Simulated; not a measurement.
# InSe (C2/m): settings compared

One crystal, InSe, is run at these levels: r2SCAN, PBEsol; tasks: single point, equation of state, band structure.

All numbers are computed with an electronic-structure code; they aren't measurements. Logs are shortened: lines on timing, memory, paths and dates and some standing lists are left out, and cuts for length are marked.

## 1. Starting point

It takes space group C2/m (No. 12, monoclinic). The conventional cell has a = 11.653 Å, b = 4.109 Å, c = 5.073 Å, α = 90.00°, β = 109.86°, γ = 90.00°. In (site symmetry m) is surrounded by 3 Se at 2.68 to 2.69 Å and 1 In at 2.80 Å. Se (site symmetry m) has 3 In at 2.68 to 2.69 Å as nearest neighbours.

The cell comes from a database or a generator and needn't be the stable form of this composition.

## 2. Single point, r2SCAN, 26.85 Å³/atom (volume scaled by 0.94)

input.yaml

```yaml
crystal:
  lattice:
    - [5.7074535273, -2.0127055746, 0.0]
    - [5.7074535273, 2.0127055746, 0.0]
    - [-1.6880551226, 0.0, 4.6739460813]
  atoms:
    - { symbol: In, position: [0.88820325, 0.88820325, 0.04684136] }
    - { symbol: In, position: [0.11179675, 0.11179675, 0.95315864] }
    - { symbol: Se, position: [0.66092759, 0.66092759, 0.66895562] }
    - { symbol: Se, position: [0.33907241, 0.33907241, 0.33104438] }
hamiltonian:
  xc: r2scan
  pseudopotentials: { kind: paw }
kpoints:
  mp_grid: { grid: [7, 7, 6] }
scf:
  occupations: { method: fermi_dirac, width: 0.05 }
output:
  forces: true
  stress: true
  eigenvalues: true
  write_density: true
  write_potential: true
  elf: true
  volumetric_format: npy
```

Potentials or basis: built-in PAW.

On the command line:

```sh
$ dft run input.yaml --threads 2 --pin off --max-ram 5632MiB --backend cpu --events-out ev --progress --plain --runs-dir out
```

Standard output:

```text
Warning: RAYON_NUM_THREADS=2 ignored (pool sized by the plan → 2); use --threads N
Engine: dft, aarch64-unknown-linux-gnu
Pseudopotentials: kind: paw
Pseudopotential: In, paw, valence charge 13, recommended cutoff 500 eV (meta_gga), In.paw
Pseudopotential: Se, paw, valence charge 16, recommended cutoff 500 eV (meta_gga), Se.paw
Functional definition: r2SCAN
  parameter k0 = 0.174
  parameter k1 = 0.065
  parameter a1 = 4.9479
  exchange = r2scan_x(k0 = k0, k1 = k1, a1 = a1)
  correlation = r2scan_c
Crystal: 4 atoms, lattice volume = 107.383 Å³
Basis set: ecut = 500 eV, 2705 PW (Γ), exchange–correlation on 180×180×160 points (64 copies of the dense FFT grid, shifted against one another)
Bands: 35, of which v1, the nominal top of the filled ones, is band 29 counted from 1 (28 counted from 0)
Symmetry: 4 space group operations
Space group: C2/m (ITA 12), of the structure as read, at distance tolerance 4.8e-5 Å
k-points: 88 of 294
Non-local potential: In, projectors of the file, l = 0: 2, l = 1: 2, l = 2: 2, l = 3: 2
Non-local potential: Se, projectors of the file, l = 0: 2, l = 1: 2, l = 2: 3, l = 3: 1
PAW form: soft (Blöchl's): semilocal exchange-correlation on the pseudo side does not see the compensation charge
PAW frozen core: In, regenerated for the run's functional (the file was generated under x = pbe(κ = 0.804, μ = 0.2195149727645171), c = pbe(β = 0.06672455060314922))
PAW frozen core: Se, regenerated for the run's functional (the file was generated under x = pbe(κ = 0.804, μ = 0.2195149727645171), c = pbe(β = 0.06672455060314922))
PAW one-centre angular grid: In, 590 points (default); XC on 289 of its mesh's 2783 points in the sphere
PAW one-centre angular grid: Se, 590 points (default); XC on 160 Gauss nodes
Initial density: superposition of atomic densities (neutral atoms: chi_scale 0, normalization atom), corrected by the library's trained network
Initial wavefunctions: pseudopotential atomic-orbital guess
Functional: x = r2scan, c = r2scan; τ floored in thin density (d = 2e-4 eV/Å³)
SCF iter   1: F=—  HF=-22182.400692 eV  |F-HF|=—  |Δ(HF+E_count)|=         —  Δρ=6.76e-3  dr2=3.88e-2  dr2_τ=1.75e-2  ethr=1.77e-3  ⟨swp⟩=7.1  Hψ=13418  notcnv=0
preconditioner: auto → Resta (q_TF=auto, 2.462 Å⁻¹)  ε∞=3.2  [insulator: Δε(μ)=1.625 eV  Ē_g=14.956 eV  σ=0.050 eV  W_gap=1.00  n_scr=32 (ndim 8)  ℏωp=22.1 eV  f_vac=0.035  D(μ)=0.00/eV (n_scr^D=0)  ε∞_Penn≈3.2]
SCF iter   2: F=—  HF=-22182.420185 eV  |F-HF|=—  |Δ(HF+E_count)|=   1.95e-2  Δρ=2.94e-3  dr2=8.14e-3  dr2_τ=2.84e-4  ethr=6.69e-5  ⟨swp⟩=2.0  Hψ=5852  notcnv=0  defer=132
SCF iter   3: F=—  HF=-22182.420443 eV  |F-HF|=—  |Δ(HF+E_count)|=   2.58e-4  Δρ=7.94e-4  dr2=6.16e-4  dr2_τ=1.54e-5  ethr=1.40e-5  ⟨swp⟩=3.0  Hψ=4652  notcnv=0  defer=132
SCF iter   4: F=—  HF=-22182.420581 eV  |F-HF|=—  |Δ(HF+E_count)|=   1.38e-4  Δρ=2.20e-4  dr2=4.22e-5  dr2_τ=1.72e-6  ethr=1.06e-6  ⟨swp⟩=3.0  Hψ=5500  notcnv=0  defer=132
SCF iter   5: F=—  HF=-22182.420592 eV  |F-HF|=—  |Δ(HF+E_count)|=   1.12e-5  Δρ=6.60e-5  dr2=5.15e-6  dr2_τ=1.90e-7  ethr=7.27e-8  ⟨swp⟩=2.0  Hψ=5500  notcnv=0  defer=132
SCF iter   6: F=—  HF=-22182.420595 eV  |F-HF|=—  |Δ(HF+E_count)|=   2.45e-6  Δρ=1.45e-5  dr2=2.86e-7  dr2_τ=7.59e-9  ethr=8.88e-9  ⟨swp⟩=2.0  Hψ=4497  notcnv=0  defer=132
SCF iter   7: F=-22182.420595 eV  HF=-22182.420595 eV  |F-HF|=5.58e-9  |Δ(HF+E_count)|=   2.38e-7  Δρ=3.66e-6  dr2=1.52e-8  dr2_τ=1.17e-9  ethr=1.72e-10  ⟨swp⟩=13.1  Hψ=22401  notcnv=0
SCF 1 converged in 7 iterations: F = -22182.420595 eV  dr2 = 1.52e-8
SCF converged after 7 iterations
Free energy (F): -22182.420595 eV
Harris-Foulkes:  -22182.420595 eV  (|F-HF|=5.58e-9)
Internal energy: -22182.420595 eV  (E = F + TS)
E sigma→0 (E₀):  -22182.420595 eV
Fermi energy:    8.626196 eV
--- Per-component energies (eV) ---
  E_band       = -892.707973
  E_kinetic    = 725.831353
  E_local      = -7590.560474  (includes V_loc(G=0)·N_el)
  E_nonlocal   = -455.069856
  E_hartree    = 3519.958205
  E_xc         = -599.547851
  E_vxc        = -425.972303  (∫ρ·V_xc dr)
  E_paw        = -12219.063081  (= ΣΔE_a)
  E_vpaw       = -211.843682  (= ΣTr[D̂ρ^β])
  E_aug_tail   = -0.000400  (compensation charges beyond the density's cutoff)
  E_vtau       = 24.991542  (kinetic-family band-sum trace: ∫τ·v_τ [+ j·A + Jᵃ·Aᵃ] dr)
  E_ewald      = -5562.370042
  E_core_change = -1.598449  (= ΣΔE_core)
  E_smearing   = -0.000000  (= −TS)
  E_closure    = 0.000000  (closes the sum)
  Σ components = -22182.420595   (vs F -22182.420595, Δ=0.00e0)
--- Forces (eV/Å), atoms counted from 1 ---
  atom   1  In     0.26842626     0.00000000    -0.06800579
  atom   2  In    -0.26842626     0.00000000     0.06800579
  atom   3  Se     0.05350201     0.00000000    -0.52755563
  atom   4  Se    -0.05350201     0.00000000     0.52755563
  max |Σ_I F_I| component: 1.11e-16 eV/Å
--- Stress (GPa, compression-positive) ---
        4.195997       0.000000       0.133253
        0.000000       3.792605       0.000000
        0.133253       0.000000       3.167350
  P = ⅓ Tr σ = 3.7187 GPa (37.187 kbar)
--- Band table (eV; the first three rows and the last of 88) ---
  k-point 0: bands = ["-40.0471", "-40.0467", "-40.0463", "-40.0460", "-40.0219", "-40.0214", "-40.0210", "-40.0205", "-40.0087", "-40.0086", "-7.4196", "-7.2453", "-7.0251", "-6.9876", "-6.9327", "-6.9310", "-6.8707", "-6.8179", "-6.7865", "-6.6030", "-6.1979", "-4.1647", "3.0184", "3.5774", "3.9933", "5.3345", "5.5922", "6.2755", "6.5111", "11.0077", "11.1819", "11.9992", "13.1451", "13.7914", "14.0086"]
  k-point 1: bands = ["-40.0472", "-40.0467", "-40.0463", "-40.0460", "-40.0219", "-40.0214", "-40.0210", "-40.0205", "-40.0087", "-40.0086", "-7.4276", "-7.2443", "-7.0259", "-6.9863", "-6.9333", "-6.9326", "-6.8699", "-6.8176", "-6.7848", "-6.6063", "-6.0845", "-4.2983", "2.6804", "3.4442", "4.0804", "5.6395", "5.7241", "6.5418", "6.7775", "10.3398", "10.7243", "12.3863", "12.7472", "13.7881", "14.8994"]
  k-point 2: bands = ["-40.0472", "-40.0467", "-40.0463", "-40.0460", "-40.0218", "-40.0214", "-40.0210", "-40.0206", "-40.0087", "-40.0086", "-7.4410", "-7.2427", "-7.0274", "-6.9831", "-6.9376", "-6.9316", "-6.8685", "-6.8170", "-6.7827", "-6.6128", "-5.7917", "-4.6324", "2.2021", "3.0390", "4.7285", "5.7503", "6.3593", "6.5846", "7.2367", "9.7708", "10.0321", "12.2626", "12.5447", "14.4954", "15.0900"]
  k-point 87: bands = ["-40.0473", "-40.0465", "-40.0465", "-40.0459", "-40.0218", "-40.0215", "-40.0208", "-40.0207", "-40.0087", "-40.0085", "-7.4012", "-7.2102", "-7.1067", "-7.0788", "-7.0171", "-6.9185", "-6.8869", "-6.8095", "-6.7221", "-6.5933", "-5.5545", "-4.4270", "1.4654", "2.6572", "4.7644", "4.8960", "6.4904", "7.1349", "7.4587", "10.4376", "11.8938", "11.9170", "12.6972", "14.1259", "14.3980"]
```

Wall time 23 s (2 threads of Arm Neoverse V2, shared host); peak memory 0.91 GiB.

Results:

```yaml
Free_energy: -22182.4206 eV
Pressure: 3.7 GPa
Largest_force: 0.530 eV/Å
Band_gap_on_the_k_mesh: 1.63 eV, indirect (least direct gap 1.84 eV)
```

Caveat: odd divisions of the mesh miss points on the zone boundary, where band edges often lie, so the gap on the mesh can be too wide; spin-orbit coupling is left out, which moves the levels of the heavy elements; the PAW data sets come from PBE, with cores solved anew for the run's functional, which leaves a small shift of forces and pressure.

## 3. Single point, r2SCAN, 27.42 Å³/atom (volume scaled by 0.96)

Changes to input.yaml since step 2:

```diff
@@ -2,5 +2,5 @@
   lattice:
-    - [5.7074535273, -2.0127055746, 0.0]
-    - [5.7074535273, 2.0127055746, 0.0]
-    - [-1.6880551226, 0.0, 4.6739460813]
+    - [5.7476481863, -2.0268800245, 0.0]
+    - [5.7476481863, 2.0268800245, 0.0]
+    - [-1.6999432264, 0.0, 4.706862279]
   atoms:
@@ -21,5 +21 @@
   eigenvalues: true
-  write_density: true
-  write_potential: true
-  elf: true
-  volumetric_format: npy
```

Potentials or basis: built-in PAW.

On the command line:

```sh
$ dft run input.yaml --threads 2 --pin off --max-ram 5632MiB --backend cpu --events-out ev --progress --plain --runs-dir out
```

It took 18 s on 2 threads of Arm Neoverse V2, shared host; peak memory 0.92 GiB.

The run converged. Its results:

```
Free energy            : -22182.4633 eV
Pressure               : 2.3 GPa
Largest force          : 0.339 eV/Å
Band gap on the k mesh : 1.59 eV, indirect (least direct gap 1.77 eV)
```

Caveat: odd divisions of the mesh miss points on the zone boundary, where band edges often lie, so the gap on the mesh can be too wide; spin-orbit coupling is left out, which moves the levels of the heavy elements; the PAW data sets come from PBE, with cores solved anew for the run's functional, which leaves a small shift of forces and pressure.

## 4. Single point, r2SCAN, 27.99 Å³/atom (volume scaled by 0.98)

Changes to input.yaml since step 3:

```diff
@@ -2,5 +2,5 @@
   lattice:
-    - [5.7476481863, -2.0268800245, 0.0]
-    - [5.7476481863, 2.0268800245, 0.0]
-    - [-1.6999432264, 0.0, 4.706862279]
+    - [5.787288392, -2.0408589492, 0.0]
+    - [5.787288392, 2.0408589492, 0.0]
+    - [-1.7116673433, 0.0, 4.739324424]
   atoms:
```

On the command line:

```sh
$ dft run input.yaml --threads 2 --pin off --max-ram 5632MiB --backend cpu --events-out ev --progress --plain --runs-dir out
```

It took 18 s on 2 threads of Arm Neoverse V2, shared host; peak memory 0.93 GiB.

The run converged. Its results:

| Item | Value |
| --- | --- |
| Free energy | -22182.4867 eV |
| Pressure | 1.0 GPa |
| Largest force | 0.163 eV/Å |
| Band gap on the k mesh | 1.55 eV, indirect (least direct gap 1.69 eV) |

Caveat: odd divisions of the mesh miss points on the zone boundary, where band edges often lie, so the gap on the mesh can be too wide; spin-orbit coupling is left out, which moves the levels of the heavy elements; the PAW data sets come from PBE, with cores solved anew for the run's functional, which leaves a small shift of forces and pressure.

## 5. Single point, r2SCAN, 28.56 Å³/atom

Changes to input.yaml since step 4:

```diff
@@ -2,5 +2,5 @@
   lattice:
-    - [5.787288392, -2.0408589492, 0.0]
-    - [5.787288392, 2.0408589492, 0.0]
-    - [-1.7116673433, 0.0, 4.739324424]
+    - [5.8263928781, -2.054648955, 0.0]
+    - [5.8263928781, 2.054648955, 0.0]
+    - [-1.723233014, 0.0, 4.7713478577]
   atoms:
```

On the command line:

```sh
$ dft run input.yaml --threads 2 --pin off --max-ram 5632MiB --backend cpu --events-out ev --progress --plain --runs-dir out
```

Run time: 19 s. Hardware: 2 threads of Arm Neoverse V2, shared host; peak memory 0.98 GiB.

The run converged. Its results:

```
Free energy            : -22182.4930 eV
Pressure               : -0.1 GPa
Largest force          : 0.025 eV/Å
Band gap on the k mesh : 1.51 eV, indirect (least direct gap 1.62 eV)
```

Caveat: odd divisions of the mesh miss points on the zone boundary, where band edges often lie, so the gap on the mesh can be too wide; spin-orbit coupling is left out, which moves the levels of the heavy elements; the PAW data sets come from PBE, with cores solved anew for the run's functional, which leaves a small shift of forces and pressure.

## 6. Single point, r2SCAN, 29.13 Å³/atom (volume scaled by 1.02)

Changes to input.yaml since step 5:

```diff
@@ -2,5 +2,5 @@
   lattice:
-    - [5.8263928781, -2.054648955, 0.0]
-    - [5.8263928781, 2.054648955, 0.0]
-    - [-1.723233014, 0.0, 4.7713478577]
+    - [5.8649793859, -2.0682562983, 0.0]
+    - [5.8649793859, 2.0682562983, 0.0]
+    - [-1.7346454858, 0.0, 4.8029471088]
   atoms:
```

Potentials or basis: built-in PAW.

On the command line:

```sh
$ dft run input.yaml --threads 2 --pin off --max-ram 5632MiB --backend cpu --events-out ev --progress --plain --runs-dir out
```

Run time: 19 s. Hardware: 2 threads of Arm Neoverse V2, shared host; peak memory 0.99 GiB.

It converged, with:

* Free energy: -22182.4840 eV
* Pressure: -1.1 GPa
* Largest force: 0.153 eV/Å
* Band gap on the k mesh: 1.47 eV, indirect (least direct gap 1.55 eV)

Caveat: odd divisions of the mesh miss points on the zone boundary, where band edges often lie, so the gap on the mesh can be too wide; spin-orbit coupling is left out, which moves the levels of the heavy elements; the PAW data sets come from PBE, with cores solved anew for the run's functional, which leaves a small shift of forces and pressure.

## 7. Single point, r2SCAN, 29.70 Å³/atom (volume scaled by 1.04)

Changes to input.yaml since step 6:

```diff
@@ -2,5 +2,5 @@
   lattice:
-    - [5.8649793859, -2.0682562983, 0.0]
-    - [5.8649793859, 2.0682562983, 0.0]
-    - [-1.7346454858, 0.0, 4.8029471088]
+    - [5.9030647348, -2.0816869103, 0.0]
+    - [5.9030647348, 2.0816869103, 0.0]
+    - [-1.7459097331, 0.0, 4.8341359509]
   atoms:
```

On the command line:

```sh
$ dft run input.yaml --threads 2 --pin off --max-ram 5632MiB --backend cpu --events-out ev --progress --plain --runs-dir out
```

It took 20 s on 2 threads of Arm Neoverse V2, shared host; peak memory 1 GiB.

Results (log left out):

```yaml
Free_energy: -22182.4613 eV
Pressure: -2.0 GPa
Largest_force: 0.290 eV/Å
Band_gap_on_the_k_mesh: 1.42 eV, indirect (least direct gap 1.48 eV)
```

Caveat: odd divisions of the mesh miss points on the zone boundary, where band edges often lie, so the gap on the mesh can be too wide; spin-orbit coupling is left out, which moves the levels of the heavy elements; the PAW data sets come from PBE, with cores solved anew for the run's functional, which leaves a small shift of forces and pressure.

## 8. Single point, r2SCAN, 30.27 Å³/atom (volume scaled by 1.06)

Changes to input.yaml since step 7:

```diff
@@ -2,5 +2,5 @@
   lattice:
-    - [5.9030647348, -2.0816869103, 0.0]
-    - [5.9030647348, 2.0816869103, 0.0]
-    - [-1.7459097331, 0.0, 4.8341359509]
+    - [5.940664887, -2.0949464201, 0.0]
+    - [5.940664887, 2.0949464201, 0.0]
+    - [-1.7570304771, 0.0, 4.8649274559]
   atoms:
```

On the command line:

```sh
$ dft run input.yaml --threads 2 --pin off --max-ram 5632MiB --backend cpu --events-out ev --progress --plain --runs-dir out
```

Wall time 20 s (2 threads of Arm Neoverse V2, shared host); peak memory 1 GiB.

Results (log left out):

```yaml
Free_energy: -22182.4264 eV
Pressure: -2.8 GPa
Largest_force: 0.418 eV/Å
Band_gap_on_the_k_mesh: 1.38 eV, indirect (least direct gap 1.42 eV)
```

Caveat: odd divisions of the mesh miss points on the zone boundary, where band edges often lie, so the gap on the mesh can be too wide; spin-orbit coupling is left out, which moves the levels of the heavy elements; the PAW data sets come from PBE, with cores solved anew for the run's functional, which leaves a small shift of forces and pressure.

## 9. Equation of state, r2SCAN

Potentials or basis: built-in PAW.

No new run: the results of the series are fitted here.

What came out:

```yaml
Equilibrium_volume: 28.50 Å³/atom
Bulk_modulus_at_fixed_shape_and_positions: 54 GPa
Pressure_derivative_of_the_bulk_modulus: 4.7
```

Energy against volume, from the lowest point:
| volume (Å³/atom) | energy (meV/atom) |
| --- | --- |
| 26.846 | 18.10 |
| 27.417 | 7.44 |
| 27.988 | 1.57 |
| 28.559 | 0.00 |
| 29.131 | 2.26 |
| 29.702 | 7.93 |
| 30.273 | 16.64 |

Caveat: the cell was scaled at fixed shape and fractional positions, which overstates the stiffness of a crystal with free parameters, most of all of layers and chains; the PAW data sets were made with another functional, which shifts forces and pressure a little.

(Continued in part 2 of 2.)
